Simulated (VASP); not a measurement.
# HfS2 (P-3m1) in VASP: notebook, part 2 of 3

VASP 6.6.1.

## Step 3: Band structure, PBE

Input file POSCAR:

```
HfS2
1.0
    3.6396641800      0.0000000000      0.0000000000
   -1.8198320900      3.1520416411      0.0000000000
    0.0000000000      0.0000000000      6.0555624700
Hf S
1 2
Direct
    0.0000000000      0.0000000000      0.0000000000
    0.3333333333      0.6666666667      0.2360479500
    0.6666666667      0.3333333333      0.7639520500
```

Input file INCAR.step1:

```
SYSTEM = HfS2
PREC = Accurate ; ENCUT = 500
EDIFF = 1E-6 ; ISMEAR = -1
SIGMA = 0.05 ; LREAL = .False.
LASPH = .True. ; NELM = 60
ALGO = Fast ; ISIF = 2
LWAVE = .False. ; LCHARG = .True.
LMAXMIX = 4 ; GGA = PE
```

Input file KPOINTS.step1:

```
Automatic mesh
0
Gamma
  8 8 5
  0 0 0
```

Input file INCAR.step2:

```
SYSTEM = HfS2
PREC = Accurate ; ENCUT = 500
EDIFF = 1E-6 ; ISMEAR = 0
SIGMA = 0.05 ; LREAL = .False.
LASPH = .True. ; NELM = 60
ALGO = Fast ; ISIF = 2
LWAVE = .False. ; LCHARG = .False.
LMAXMIX = 4 ; GGA = PE
ICHARG = 11
```

Input file KPOINTS.step2:

```
path GMKGALHA,LM,KH
20
line-mode
reciprocal
 0.0000000000  0.0000000000  0.0000000000  G
 0.5000000000  0.0000000000  0.0000000000  M

 0.5000000000  0.0000000000  0.0000000000  M
 0.3333333333  0.3333333333  0.0000000000  K

 0.3333333333  0.3333333333  0.0000000000  K
 0.0000000000  0.0000000000  0.0000000000  G

 0.0000000000  0.0000000000  0.0000000000  G
 0.0000000000  0.0000000000  0.5000000000  A

 0.0000000000  0.0000000000  0.5000000000  A
 0.5000000000  0.0000000000  0.5000000000  L

 0.5000000000  0.0000000000  0.5000000000  L
 0.3333333333  0.3333333333  0.5000000000  H

 0.3333333333  0.3333333333  0.5000000000  H
 0.0000000000  0.0000000000  0.5000000000  A

 0.5000000000  0.0000000000  0.5000000000  L
 0.5000000000  0.0000000000  0.0000000000  M

 0.3333333333  0.3333333333  0.0000000000  K
 0.3333333333  0.3333333333  0.5000000000  H
```

Potentials or basis: VASP PAW PBE potentials, release 64 (Hf, S).

Launch:

```
cat potpaw_PBE.64/Hf/POTCAR potpaw_PBE.64/S/POTCAR > POTCAR
cp INCAR.step1 INCAR
cp KPOINTS.step1 KPOINTS
mpirun -np 1 vasp_std > vasp.out
cp INCAR.step2 INCAR
cp KPOINTS.step2 KPOINTS
mpirun -np 1 vasp_std > vasp.out
```

OUTCAR:

```text
SYSTEM = HfS2
   PREC = Accurate
   ENCUT = 500
   EDIFF = 1E-6
   ISMEAR = 0
   LREAL = .False.
   LASPH = .True.
   NELM = 60
   ISIF = 2
   GGA = PE
   ICHARG = 11

 ion  position               nearest neighbor table
   1  0.000  0.000  0.000-   2 2.54   3 2.54   2 2.54   3 2.54   3 2.54   2 2.54
   2  0.333  0.667  0.236-   1 2.54   1 2.54   1 2.54
   3  0.667  0.333  0.764-   1 2.54   1 2.54   1 2.54

  LATTYP: Found a hexagonal cell.
 ALAT       =     3.6396641800
 C/A-ratio  =     1.6637695596

  Lattice vectors:

 A1 = (   3.6396641800,   0.0000000000,   0.0000000000)
 A2 = (  -1.8198320900,   3.1520416411,   0.0000000000)
 A3 = (   0.0000000000,   0.0000000000,   6.0555624700)

Analysis of symmetry for initial positions (statically):
=====================================================================
 Subroutine PRICEL returns:
 Original cell was already a primitive cell.

 Routine SETGRP: Setting up the symmetry group for a
 hexagonal supercell.

 Subroutine GETGRP returns: Found 12 space group operations
 (whereof 12 operations were pure point group operations)
 out of a pool of 24 trial point group operations.

The static configuration has the point symmetry D_3d.

Analysis of symmetry for dynamics (positions and initial velocities):
=====================================================================
 Subroutine PRICEL returns:
 Original cell was already a primitive cell.

 Routine SETGRP: Setting up the symmetry group for a
 hexagonal supercell.

 Subroutine GETGRP returns: Found 12 space group operations
 (whereof 12 operations were pure point group operations)
 out of a pool of 24 trial point group operations.

The dynamic configuration has the point symmetry D_3d.

 Subroutine INISYM returns: Found 12 space group operations
[... 119 lines left out ...]
   AEXX    =    0.0000 exact exchange contribution
   IVDW    =     0    specifies the selected vdW correction
   LEPSILON=     F    determine dielectric tensor
   LRPA    =     F    only Hartree local field effects (RPA)
 non-spin polarized calculation
 RMM-DIIS sequential band-by-band and
 Gauss-broadening in eV      SIGMA  =   0.05
  energy-cutoff  :      500.00
  volume of cell :       69.47
 maximum number of plane-waves:      1802
 NGX is ok and might be reduce to    28

 number of electron      16.0000002 magnetization

 Free energy of the ion-electron system (eV)
  ---------------------------------------------------
  ext. energy  EPLUGINS =         0.00000000
  ---------------------------------------------------
  free energy    TOTEN  =       -22.39066936 eV

  energy without entropy =      -22.39066936  energy(sigma->0) =      -22.39066936

 E-fermi :   3.2268     XC(G=0):  -9.3313

 val. band max:        2.9702061981   @ k =   0.0702   0.0702   0.0000
 cond. band min:       4.1456898179   @ k =   0.5000   0.0000   0.5000
 fundamental gap:      1.1754836198
 Fermi energy:         3.2268000826

 k-point     1 :       0.0000    0.0000    0.0000
  band No.  band energies     occupation
      1      -9.9981      2.00000
      2      -8.3975      2.00000
      3      -1.5623      2.00000
      4       0.2331      2.00000
      5       0.2331      2.00000
      6       2.9074      2.00000
      7       2.9322      2.00000
      8       2.9322      2.00000
      9       4.9776      0.00000
     10       4.9776      0.00000
     11       5.6509      0.00000
     12       8.5306      0.00000
[... 331 lines left out ...]
 k-point    24 :       0.4737    0.0526    0.0000
  band No.  band energies     occupation
      1      -8.7501      2.00000
      2      -8.3973      2.00000
      3      -1.7598      2.00000
      4       0.0633      2.00000
      5       0.5829      2.00000
      6       0.6027      2.00000
      7       1.2550      2.00000
      8       1.5885      2.00000
      9       4.4222      0.00000
     10       6.9695      0.00000
     11       6.9776      0.00000
     12       9.1841      0.00000

 [... further k-points ...]

------------------------ aborting loop because EDIFF is reached ----------------------------------------

  FORCE on cell =-STRESS in cart. coord.  units (eV):
  Direction    XX          YY          ZZ          XY          YZ          ZX
  --------------------------------------------------------------------------------------
  -------------------------------------------------------------------------------------
  Total        2.6623763      2.6623763      1.2640341     -0.0000000      0.0000000     -0.0000000
  in kB       61.4005523     61.4005523     29.1515477     -0.0000000      0.0000000     -0.0000000
  external PRESSURE =      50.6508841 kB  Pullay stress =       0.0000000 kB

 VOLUME and BASIS-vectors are now :
 -----------------------------------------------------------------------------
  energy-cutoff  :      500.00
  volume of cell :       69.47
      direct lattice vectors                 reciprocal lattice vectors
     3.639664180  0.000000000  0.000000000     0.274750623  0.158627346  0.000000000
    -1.819832090  3.152041641  0.000000000     0.000000000  0.317254692  0.000000000
     0.000000000  0.000000000  6.055562470     0.000000000  0.000000000  0.165137426

 POSITION                                       TOTAL-FORCE (eV/Angst)
 -----------------------------------------------------------------------------------
      0.00000      0.00000      0.00000         0.000000      0.000000      0.000000
     -0.00000      2.10136      1.42940         0.000000      0.000000     -0.052784
      1.81983      1.05068      4.62616        -0.000000     -0.000000      0.052784
 -----------------------------------------------------------------------------------
    total drift:                                0.000000     -0.000000     -0.000000

  FREE ENERGIE OF THE ION-ELECTRON SYSTEM (eV)
  ---------------------------------------------------
  free  energy   TOTEN  =       -22.3906693643 eV

  energy  without entropy=      -22.3906693643  energy(sigma->0) =      -22.39066936
```

It took 86 s on 1 thread of Intel Xeon Platinum 8375C at 2.90GHz (Ice Lake), shared host; peak memory 0.3 GiB.

What came out:

* Band gap on the k mesh: 1.20 eV, indirect (least direct gap 1.91 eV)
* Band gap along the path: 1.18 eV, indirect (least direct gap 1.97 eV)

Levels at the corners of the path, in eV from the valence-band top:
```tsv
point	band 4	band 5	band 6	band 7	band 8	band 9	band 10	band 11	band 12
Γ	-2.74	-2.74	-0.06	-0.04	-0.04	2.01	2.01	2.68	5.56
M	-2.84	-2.43	-2.38	-1.74	-1.23	1.32	4.03	4.04	6.38
M	-2.84	-2.43	-2.38	-1.74	-1.23	1.32	4.03	4.04	6.36
K	-3.44	-3.44	-2.03	-2.03	-1.61	2.60	3.72	3.72	5.71
K	-3.44	-3.44	-2.03	-2.03	-1.61	2.60	3.72	3.72	5.71
Γ	-2.74	-2.74	-0.06	-0.04	-0.04	2.01	2.01	2.68	5.55
Γ	-2.74	-2.74	-0.06	-0.04	-0.04	2.01	2.01	2.68	5.55
A	-2.71	-2.71	-1.59	-0.13	-0.13	1.98	1.98	2.93	5.97
A	-2.71	-2.71	-1.59	-0.13	-0.13	1.98	1.98	2.93	5.97
L	-3.30	-2.53	-2.27	-1.06	-0.91	1.18	4.02	4.08	5.98
L	-3.30	-2.53	-2.27	-1.06	-0.91	1.18	4.02	4.08	5.89
H	-3.58	-3.58	-2.01	-1.76	-1.76	2.76	3.44	3.44	6.22
H	-3.58	-3.58	-2.01	-1.76	-1.76	2.76	3.44	3.44	6.22
A	-2.71	-2.71	-1.59	-0.13	-0.13	1.98	1.98	2.93	5.90
L	-3.30	-2.53	-2.27	-1.06	-0.91	1.18	4.02	4.08	5.89
M	-2.84	-2.43	-2.38	-1.74	-1.23	1.32	4.03	4.04	6.38
K	-3.44	-3.44	-2.03	-2.03	-1.61	2.60	3.72	3.72	5.71
H	-3.58	-3.58	-2.01	-1.76	-1.76	2.76	3.44	3.44	6.22
```

Caveat: the log is that of the step along the path at fixed density, whose energy, stress, charges and moments have no meaning; spin-orbit coupling is left out, which moves the levels of the heavy elements; this functional lacks dispersion, which binds the layers, so the pressure and a relaxed spacing across them are unreliable.

## Step 4: Band structure, PBE

POSCAR is that of step 3.

Input file INCAR.step1:

```
SYSTEM = HfS2
PREC     = Accurate       ! precision mode
ENCUT    = 520            ! plane-wave cutoff, eV
EDIFF    = 1E-6           ! SCF threshold, eV
ISMEAR   = -1             ! smearing method
SIGMA    = 0.05           ! smearing width, eV
LREAL    = .False.        ! projectors in reciprocal space
LASPH    = .True.         ! aspherical terms in the spheres
NELM     = 60             ! most SCF steps
ALGO     = Normal         ! electronic algorithm
ISIF     = 2              ! what is computed and relaxed
LWAVE    = .False.        ! write WAVECAR
LCHARG   = .True.         ! write CHGCAR
LMAXMIX  = 4              ! l up to which the mixer works
GGA      = PE             ! functional
NBANDS   = 18             ! bands
```

KPOINTS.step1 is that of step 3.

Input file INCAR.step2:

```
SYSTEM = HfS2
PREC     = Accurate       ! precision mode
ENCUT    = 520            ! plane-wave cutoff, eV
EDIFF    = 1E-6           ! SCF threshold, eV
ISMEAR   = 0              ! smearing method
SIGMA    = 0.05           ! smearing width, eV
LREAL    = .False.        ! projectors in reciprocal space
LASPH    = .True.         ! aspherical terms in the spheres
NELM     = 60             ! most SCF steps
ALGO     = Normal         ! electronic algorithm
ISIF     = 2              ! what is computed and relaxed
LWAVE    = .False.        ! write WAVECAR
LCHARG   = .False.        ! write CHGCAR
LMAXMIX  = 4              ! l up to which the mixer works
GGA      = PE             ! functional
NBANDS   = 18             ! bands
ICHARG   = 11             ! starting density
```

Changes to KPOINTS.step2 since step 3:

```diff
@@ -1,3 +1,3 @@
 path GMKGALHA,LM,KH
-20
+15
 line-mode
```

Potentials or basis: VASP PAW PBE potentials, release 64 (Hf_pv, S).

Launch:

```
cat potpaw_PBE.64/Hf_pv/POTCAR potpaw_PBE.64/S/POTCAR > POTCAR
cp INCAR.step1 INCAR
cp KPOINTS.step1 KPOINTS
mpirun -np 1 vasp_std > vasp.out
cp INCAR.step2 INCAR
cp KPOINTS.step2 KPOINTS
mpirun -np 1 vasp_std > vasp.out
```

Run time: 91 s. Hardware: 1 thread of Intel Xeon Platinum 8375C at 2.90GHz (Ice Lake), shared host; peak memory 0.29 GiB.

The run converged. Its results:

* Band gap on the k mesh: 1.22 eV, indirect (least direct gap 1.93 eV)
* Band gap along the path: 1.20 eV, indirect (least direct gap 1.99 eV)

Levels at the corners of the path, in eV from the valence-band top:
```csv
point,band 7,band 8,band 9,band 10,band 11,band 12,band 13,band 14,band 15,band 16
Γ,-2.73,-2.73,-0.06,-0.04,-0.04,2.04,2.04,2.71,5.55,5.60
M,-2.83,-2.42,-2.38,-1.74,-1.23,1.34,4.08,4.08,6.39,6.48
M,-2.83,-2.42,-2.38,-1.74,-1.23,1.34,4.08,4.08,6.39,6.48
K,-3.43,-3.43,-2.02,-2.02,-1.61,2.63,3.76,3.76,5.75,5.75
K,-3.43,-3.43,-2.02,-2.02,-1.61,2.63,3.76,3.76,5.75,5.75
Γ,-2.73,-2.73,-0.06,-0.04,-0.04,2.04,2.04,2.71,5.55,5.60
Γ,-2.73,-2.73,-0.06,-0.04,-0.04,2.04,2.04,2.71,5.55,5.60
A,-2.71,-2.71,-1.59,-0.13,-0.13,2.01,2.01,2.96,5.91,5.91
A,-2.71,-2.71,-1.59,-0.13,-0.13,2.01,2.01,2.96,5.91,5.91
L,-3.29,-2.53,-2.26,-1.05,-0.90,1.20,4.06,4.12,5.88,6.06
L,-3.29,-2.53,-2.26,-1.05,-0.90,1.20,4.06,4.12,5.88,6.06
H,-3.57,-3.57,-2.01,-1.75,-1.75,2.80,3.47,3.47,6.25,6.25
H,-3.57,-3.57,-2.01,-1.75,-1.75,2.80,3.47,3.47,6.25,6.25
A,-2.71,-2.71,-1.59,-0.13,-0.13,2.01,2.01,2.96,5.91,5.91
L,-3.29,-2.53,-2.26,-1.05,-0.90,1.20,4.06,4.12,5.88,6.06
M,-2.83,-2.42,-2.38,-1.74,-1.23,1.34,4.08,4.08,6.39,6.48
K,-3.43,-3.43,-2.02,-2.02,-1.61,2.63,3.76,3.76,5.75,5.75
H,-3.57,-3.57,-2.01,-1.75,-1.75,2.80,3.47,3.47,6.25,6.25
```

Caveat: the log is that of the step along the path at fixed density, whose energy, stress, charges and moments have no meaning; spin-orbit coupling is left out, which moves the levels of the heavy elements; this functional lacks dispersion, which binds the layers, so the pressure and a relaxed spacing across them are unreliable.

## Step 5: Band structure, PBE

Input file INCAR:

```
SYSTEM = HfS2
PREC = Accurate ; ENCUT = 600
EDIFF = 1E-6 ; ISMEAR = -1
SIGMA = 0.05 ; LREAL = .FALSE.
LASPH = .TRUE. ; NELM = 60
ALGO = Normal ; ISIF = 2
LWAVE = .FALSE. ; LCHARG = .FALSE.
LMAXMIX = 4 ; GGA = PE
NBANDS = 19
```

Input file KPOINTS:

```
Automatic mesh
0
G
  8 8 5
  0 0 0
```

POSCAR is that of step 4.

Input file KPOINTS_OPT:

```
path GMKGALHA,LM,KH
15
line-mode
reciprocal
 0.0000000000  0.0000000000  0.0000000000  G
 0.5000000000  0.0000000000  0.0000000000  M

 0.5000000000  0.0000000000  0.0000000000  M
 0.3333333333  0.3333333333  0.0000000000  K

 0.3333333333  0.3333333333  0.0000000000  K
 0.0000000000  0.0000000000  0.0000000000  G

 0.0000000000  0.0000000000  0.0000000000  G
 0.0000000000  0.0000000000  0.5000000000  A

 0.0000000000  0.0000000000  0.5000000000  A
 0.5000000000  0.0000000000  0.5000000000  L

 0.5000000000  0.0000000000  0.5000000000  L
 0.3333333333  0.3333333333  0.5000000000  H

 0.3333333333  0.3333333333  0.5000000000  H
 0.0000000000  0.0000000000  0.5000000000  A

 0.5000000000  0.0000000000  0.5000000000  L
 0.5000000000  0.0000000000  0.0000000000  M

 0.3333333333  0.3333333333  0.0000000000  K
 0.3333333333  0.3333333333  0.5000000000  H
```

Potentials or basis: VASP PAW PBE potentials, release 64 (Hf_sv_GW, S_GW).

Launch:

```
cat potpaw_PBE.64/Hf_sv_GW/POTCAR potpaw_PBE.64/S_GW/POTCAR > POTCAR
mpirun -np 1 vasp_std > vasp.out
```

It took 2.1 min on 1 thread of Intel Xeon Platinum 8375C at 2.90GHz (Ice Lake), shared host; peak memory 0.27 GiB.

Results (log left out):

* Free energy: -25.6947 eV
* Pressure: 1.8 GPa
* Largest force: 0.212 eV/Å
* Band gap on the k mesh: 1.21 eV, indirect (least direct gap 1.92 eV)
* Band gap along the path: 1.18 eV, indirect (least direct gap 1.98 eV)

Forces in eV/Å, atoms in the order of the input:
```
Hf   0.000  0.000  0.000
S    0.000  0.000  0.212
S    0.000  0.000 -0.212
```

Stress tensor (GPa, compression positive):
```
1.50 0.00 0.00
0.00 1.50 0.00
0.00 0.00 2.36
```

Levels at the corners of the path, in eV from the valence-band top:
| point | band 10 | band 11 | band 12 | band 13 | band 14 | band 15 |
| --- | --- | --- | --- | --- | --- | --- |
| Γ | -0.06 | -0.04 | -0.04 | 2.02 | 2.02 | 2.70 |
| M | -2.39 | -1.75 | -1.24 | 1.33 | 4.06 | 4.07 |
| M | -2.39 | -1.75 | -1.24 | 1.33 | 4.06 | 4.07 |
| K | -2.03 | -2.03 | -1.62 | 2.62 | 3.74 | 3.74 |
| K | -2.03 | -2.03 | -1.62 | 2.62 | 3.74 | 3.74 |
| Γ | -0.06 | -0.04 | -0.04 | 2.02 | 2.02 | 2.70 |
| Γ | -0.06 | -0.04 | -0.04 | 2.02 | 2.02 | 2.70 |
| A | -1.60 | -0.13 | -0.13 | 1.99 | 1.99 | 2.96 |
| A | -1.60 | -0.13 | -0.13 | 1.99 | 1.99 | 2.96 |
| L | -2.27 | -1.06 | -0.90 | 1.18 | 4.05 | 4.11 |
| L | -2.27 | -1.06 | -0.90 | 1.18 | 4.05 | 4.11 |
| H | -2.02 | -1.76 | -1.76 | 2.78 | 3.45 | 3.45 |
| H | -2.02 | -1.76 | -1.76 | 2.78 | 3.45 | 3.45 |
| A | -1.60 | -0.13 | -0.13 | 1.99 | 1.99 | 2.96 |
| L | -2.27 | -1.06 | -0.90 | 1.18 | 4.05 | 4.11 |
| M | -2.39 | -1.75 | -1.24 | 1.33 | 4.06 | 4.07 |
| K | -2.03 | -2.03 | -1.62 | 2.62 | 3.74 | 3.74 |
| H | -2.02 | -1.76 | -1.76 | 2.78 | 3.45 | 3.45 |

Caveat: spin-orbit coupling is left out, which moves the levels of the heavy elements; this functional lacks dispersion, which binds the layers, so the pressure and a relaxed spacing across them are unreliable.

(Part 2 of 3 ends here.)
